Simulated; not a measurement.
NbW: the effect of functional

Crystal: NbW.

```xyz
2
Lattice="1.5956 -2.2429 0.0000 1.5956 2.2429 0.0000 0.0000 0.0000 4.5363" Properties=species:S:1:pos:R:3 pbc="T T T"
W     1.5956    0.0000    2.2682
Nb    0.0000    0.0000    0.0000
```

The cell comes from a database or a generator and needn't be the stable form of this composition.

The cell isn't the ideal one: volume scaled by 0.96.

Alike in all runs:

```yaml
Program: an electronic-structure code
Task: single point
Potentials_or_basis: all-electron LAPW, scalar-relativistic
Cutoff: 283 eV (chosen from the basis error)
Basis_error_allowed: 0.001 eV/atom
k_mesh: 10 × 10 × 6
Occupations: fermi-dirac, width 0.05 eV
Spin: no spin polarisation
```

```csv
functional,pressure (GPa)
LDA,-1.9
PBEsol,?
r2SCAN,8.2
```

Question: What does the run with functional PBEsol give?

Answer: Pressure 3.1 GPa.

Timing: 3 timed runs behind this (inputs of 2 atoms) took 57 s to 2 min of wall time each, on one thread of AMD EPYC 7R43 (Zen 3) or Intel Xeon at 2.5 GHz (Skylake/Cascade Lake). The hosts were shared with other jobs. The program was a development build.
